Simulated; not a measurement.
# BrF3: the band gap up the ladder of functionals

One table from this session's results is given with a row withheld; the runs are named, their logs left out.

Program: an electronic-structure code. PAW datasets, plane waves. The values are computed, spin-unpolarised, and not measurements.

### The cell

The cell was relaxed beforehand with r2SCAN+rVV10.

It is orthorhombic, Cmc2_1 (No. 36); a = 5.166 Å, b = 7.314 Å, c = 6.314 Å in the conventional setting, 14.91 Å³ an atom. Near Br stand 4 F at 1.76–2.24 Å; near F stand 2 Br at 2.01–2.24 Å; near F stand 1 Br at 1.76 Å; near F stand 1 Br at 1.80 Å.

Structure file:

Space group Cmc2_1 (No. 36). a = 5.166 Å, b = 7.314 Å, c = 6.314 Å, α = 90.00°, β = 90.00°, γ = 90.00°
```tsv
atom	site	symmetry	x	y	z
Br	4a	m..	0.5000	0.6582	0.2576
F	4a	m..	0.5000	0.4192	0.1013
F	4a	m..	0.5000	0.2430	0.5032
F	4a	m..	0.5000	0.1151	0.8678
```

The first run:

input.yaml

```yaml
crystal:
  lattice:
    - [2.5829834805, -3.6571772814, 0.0]
    - [2.5829834805, 3.6571772814, 0.0]
    - [0.0, 0.0, 6.313502772]
  atoms:
    - { symbol: Br, position: [0.1582457624, 0.8417542376, 0.7423896209] }
    - { symbol: Br, position: [0.8417542376, 0.1582457624, 0.2423896209] }
    - { symbol: F, position: [0.9191631491, 0.0808368509, 0.8986612739] }
    - { symbol: F, position: [0.0808368509, 0.9191631491, 0.3986612739] }
    - { symbol: F, position: [0.7430344978, 0.2569655022, 0.4967640973] }
    - { symbol: F, position: [0.2569655022, 0.7430344978, 0.9967640973] }
    - { symbol: F, position: [0.6150714796, 0.3849285204, 0.132185008] }
    - { symbol: F, position: [0.3849285204, 0.6150714796, 0.632185008] }
kpoints:
  mp_grid: { grid: [6, 6, 4] }
  band_path:
    path:
      - [[0.0, 0.0, 0.0], [0.5, -0.5, -8.824549791196e-33], [0.6252928829311, -0.3747071170689, 2.221575606653e-18]]
      - [[0.3747071170689, 0.3747071170689, 6.643954320834e-18], [0.0, 0.0, 0.0], [-4.61943646444e-35, -3.088643477858e-35, -0.5], [0.3747071170689, 0.3747071170689, -0.5]]
      - [[0.6252928829311, -0.3747071170689, -0.5], [0.5, -0.5, -0.5], [0.5, -0.5, -8.824549791196e-33]]
      - [[0.0, 0.0, 0.0], [0.5, -1.045947711713e-17, 4.432764963744e-18], [0.5, -1.125867112304e-17, -0.5], [-4.61943646444e-35, -3.088643477858e-35, -0.5], [0.5, -0.5, -0.5]]
    npoints: 10
hamiltonian:
  xc: pbe
scf:
  occupations: { method: fermi_dirac, width: 0.02 }
  n_extra_bands: 6
output:
  forces: true
  stress: true
  eigenvalues: true
  write_density: true
  write_potential: true
  elf: true
  volumetric_format: npy
```

Command:

```console
$ dft run input.yaml --threads 4 --pin off --max-ram 5529MiB --backend cpu --events-out ev --progress --plain --runs-dir out
```

Among the steps run: Band structure with PBE; r2SCAN; HSE06 at the same geometry; PBE+SOC at the same geometry; Single point with PBE0.

One of the session's tables, all rows but one given; the rest of the session is left out.

| level | gap (eV) |
| --- | --- |
| PBE | ? |
| r2SCAN | 2.77 |
| HSE06 | 4.07 |
| PBE+SOC | 2.30 |
| PBE0 | 4.84 |

Estimate the missing values for PBE.

**Answer.** gap (eV): 2.34. In the column «gap (eV)» it lies between PBE+SOC (2.30) and r2SCAN (2.77).

Meshes: PBE 6×6×4, r2SCAN 6×6×4, HSE06 4×4×2, PBE+SOC 6×6×4, PBE0 4×4×2

What this shows: The gap runs from 2.30 eV (PBE+SOC) to 4.84 eV (PBE0). PBE reaches 57 % of the HSE06 value, and r2SCAN 68 %. PBE0 lies 0.77 eV above HSE06, which differs from it by screening the long-range exchange.

Limits of these values: Warnings in the runs' records: stress exchange threshold loose, stress scf threshold loose.

Cost: 5 timed runs behind this (inputs of 8 atoms) took 7.6 to 53 s of wall time each (median 25 s), on 4 threads of Intel Xeon Platinum 8375C (Ice Lake). For example: PBE band structure, 7.6 s; r2SCAN single point, 8.6 s; HSE06 single point, 50 s; PBE0 single point, 53 s. Each time covers all that its run computed. The hosts were shared, and the program was a development build.
